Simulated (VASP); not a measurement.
Y2Ti2O7:

```
CELL_PARAMETERS angstrom
0.00000 5.04930 5.04930
5.04930 0.00000 5.04930
5.04930 5.04930 0.00000
ATOMIC_POSITIONS crystal
Y 0.12500 0.12500 0.12500
Y 0.62500 0.12500 0.12500
Y 0.12500 0.12500 0.62500
Y 0.12500 0.62500 0.12500
Ti 0.62500 0.62500 0.62500
Ti 0.12500 0.62500 0.62500
Ti 0.62500 0.62500 0.12500
Ti 0.62500 0.12500 0.62500
O 0.54970 0.95030 0.95030
O 0.70030 0.29970 0.70030
O 0.95030 0.54970 0.54970
O 0.29970 0.70030 0.29970
O 0.95030 0.54970 0.95030
O 0.70030 0.70030 0.29970
O 0.54970 0.95030 0.54970
O 0.29970 0.29970 0.70030
O 0.70030 0.29970 0.29970
O 0.95030 0.95030 0.54970
O 0.29970 0.70030 0.70030
O 0.54970 0.54970 0.95030
O 0.00000 0.00000 0.00000
O 0.25000 0.25000 0.25000
```

* Program: VASP 6.6.1
* Task: relaxation of cell and atoms
* Functional: LDA
* Potentials or basis: VASP PAW LDA potentials, release 64 (Y_sv, Ti_sv, O)
* Cutoff: 600 eV
* k mesh: 6 × 6 × 6
* Occupations: gaussian, width 0.03 eV
* Spin: no spin polarisation

At the start: pressure -6.3 GPa; volume 11.70 Å³/atom.

Question: Where does the relaxation end?

Answer: Over 7 steps the energy falls by 19.3 meV/atom and the volume is 11.25 Å³/atom (-3.9 %); space group Fd-3m (No. 227, to 0.05 Å).

The path:
```csv
step,energy change (eV),largest force (eV/Å),pressure (GPa),volume (Å³)
1,0.0000,0.6268,-6.32,257.47
2,-0.1872,0.5367,7.50,240.65
3,-0.2911,0.5773,1.95,246.76
4,-0.4226,0.0659,0.35,247.17
5,-0.4244,0.0000,0.16,247.23
6,-0.4244,0.0117,0.12,247.24
7,-0.4245,0.0093,-0.13,247.54
```

Final structure:
```
Y Ti O
1.0
     0.00000    4.98353    4.98353
     4.98353    0.00000    4.98353
     4.98353    4.98353    0.00000
Y Ti O
4 4 14
Direct
  0.12500 0.12500 0.12500
  0.62500 0.12500 0.12500
  0.12500 0.12500 0.62500
  0.12500 0.62500 0.12500
  0.62500 0.62500 0.62500
  0.12500 0.62500 0.62500
  0.62500 0.62500 0.12500
  0.62500 0.12500 0.62500
  0.54402 0.95598 0.95598
  0.70598 0.29402 0.70598
  0.95598 0.54402 0.54402
  0.29402 0.70598 0.29402
  0.95598 0.54402 0.95598
  0.70598 0.70598 0.29402
  0.54402 0.95598 0.54402
  0.29402 0.29402 0.70598
  0.70598 0.29402 0.29402
  0.95598 0.95598 0.54402
  0.29402 0.70598 0.70598
  0.54402 0.54402 0.95598
  0.00000 0.00000 0.00000
  0.25000 0.25000 0.25000
```

The LDA cell relaxation behind this (22 atoms in its input) took 21 min on 4 MPI ranks of Intel Xeon Platinum 8488C (Sapphire Rapids). Command: `mpirun -np 4 vasp_std > vasp.out`. The host was shared with other jobs, which can slow a run.
